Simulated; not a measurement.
BaZn: strain energy, fitted

BaZn, Pm-3m, a = 3.991 Å. The structure is a Materials Project entry; whether it is the stable form wasn't checked. The program: PBEsol, PAW, 420 eV, Γ-centred 10×10×10 mesh on 2 atoms, Gaussian smearing 0.10 eV; no spin polarisation. Series: uniaxial strain along a, with b, c and atoms relaxed; x is the strain in per cent. y is the free energy over the unstrained cell, V0 = 31.778 Å³/atom.

| x (%) | y (meV/atom) |
| --- | --- |
| -3.0 | ? |
| -2.0 | 1.57 |
| -1.0 | 0.39 |
| 0.0 | 0.00 |
| 1.0 | 0.39 |
| 2.0 | 1.52 |
| 3.0 | 3.36 |

**Question.** Fit y = c2 x² + c3 x³ to the other rows, turn c2 into a modulus, and predict the missing energy.

**Answer.** Least squares on the rows shown. y = 0.3854 x² − 0.003889 x³. In eV per unit strain² c2 is 3.854; this is Young's modulus along the axis (E = ½ Y V0 ε²): 2 × 3.854 × 160.2 / (31.778) = 39 GPa. At x = -3.0 the fit asked for gives 3.57 meV/atom. The run gave 3.58 meV/atom, so the fit is 0.01 meV/atom too low, within twice the rms miss on the fitted rows (0.006 meV/atom).

Wall time of the runs with 2 atoms in the input, where recorded: PBEsol single point, 3.4 s; PBEsol cell relaxation (6 runs), 15 to 17 s each. They ran on one thread (processor not recorded). This isn't a like-for-like benchmark. The program was a development build.
